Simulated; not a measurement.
**Understanding LaNbO₄ (scheelite structure) from first principles**

**What was measured.** A cell as deposited of tetragonal LaNbO4 (space group I4_1/a), temperature not stated, from the Crystallography Open Database (1983), has a, c = 5.400, 11.666 Å and 14.18 Å³/atom.

Level of theory: DFT, PBE, scalar-relativistic, no spin polarisation; plane waves to 420 eV with PAW datasets, 6×6×6 k-mesh, Gaussian smearing of 0.05 eV. The datasets are the program's generated set soft_2.

The start was a prototype's sites filled with these elements; the Crystallography Open Database holds the compound in this structure.

The relaxed structure (symmetry read at 0.01 Å). The structure is tetragonal, space group I4_1/a (No. 88). The conventional cell has a = 5.432 Å, b = 5.432 Å, c = 11.740 Å, α = 90.00°, β = 90.00°, γ = 90.00°. Nb (site symmetry -4) has 4 O at 1.88 Å as nearest neighbours. Around La (site symmetry -4) lie 8 O at 2.52 to 2.53 Å. Around O (site symmetry 1) lie 1 Nb at 1.88 Å. (Shells end 15 % past the nearest neighbour.)

Results at this level of theory:

- Volume: 14.43 Å³/atom
- Band gap: 4.15 eV
- Smallest direct gap: 4.23 eV
- f electrons (orthogonalised atomic orbitals): La 0.27
- Formation energy from the elements (0 K, uncorrected): -3.15 eV/atom
- Bulk modulus (Birch–Murnaghan): 108 GPa
- Pressure derivative B0′: 3.7
- Shear modulus (Hill): 31 GPa
- Young's modulus: 84 GPa
- Poisson's ratio: 0.37
- Elastically stable: yes

Formal charges Nb⁵⁺, La³⁺, O²⁻ balance and leave closed shells on every ion, so a band insulator is expected, and the gap is 4.15 eV.

It is indirect: 4.15 eV, against 4.23 eV for the smallest direct gap. Within 0.6 eV of the edges the projected states are 95 % O 2p at the top of the valence band and 53 % Nb 4d at the bottom of the conduction band. Crossing the gap moves an electron from the anion's filled p shell to the metal's empty orbitals, as in ionic insulators.

Problem. What fixes the bond lengths?

Solution. Shannon's ionic radii give a check on the bond lengths: Nb⁵⁺ with 4 neighbours 0.48 Å + O²⁻ 1.36 Å = 1.84 Å against a computed mean of 1.88 Å; La³⁺ with 8 neighbours 1.16 Å + O²⁻ 1.36 Å = 2.52 Å against a computed mean of 2.52 Å. Sums and bonds agree within 3 %, so ion sizes set the bond lengths.

Problem. How stiff is it, in energy terms?

Solution. B0·V0 = 108.2 GPa × 14.43 Å³ = 9.75 eV/atom sets the scale: near the minimum ΔE ≈ ½ B0 V0 x², with x = V/V0 − 1, and a pressure of 1.1 GPa squeezes the volume by about 1 %. At the ends of the curve: x = −5.5 % predicts 14.7 meV/atom and the run gives 16.1; x = +10.0 % predicts 48.8 meV/atom and the run gives 42.0. Compression costs more and expansion less than the parabola says, since the crystal stiffens as it shrinks; B0′ measures that.

**Comparison.** The computed cell (5.432, 11.740 Å, 14.43 Å³/atom) differs from the database's by +1.8 % in volume, about +0.6 % in length. PBE usually overestimates volumes by a few per cent.

Kohn–Sham gaps of semilocal functionals lie under measured ones, often by a third or more. Spin–orbit coupling, which matters for such heavy elements, is left out.

Wall-clock times with 12 atoms in the input, where recorded: PBE fixed-volume relaxation (7 runs), 26 to 40 s each; PBE single point, 42 s; PBE elastic-constant run, 13 min. They ran on 4 threads of Arm Neoverse V1. Launch command: `dft run input.yaml --threads 4 --pin off --max-ram 8192MiB --backend cpu --events-out ev --progress --plain --runs-dir out`. This isn't a like-for-like benchmark. The hosts were shared with other jobs. The program was a development build.
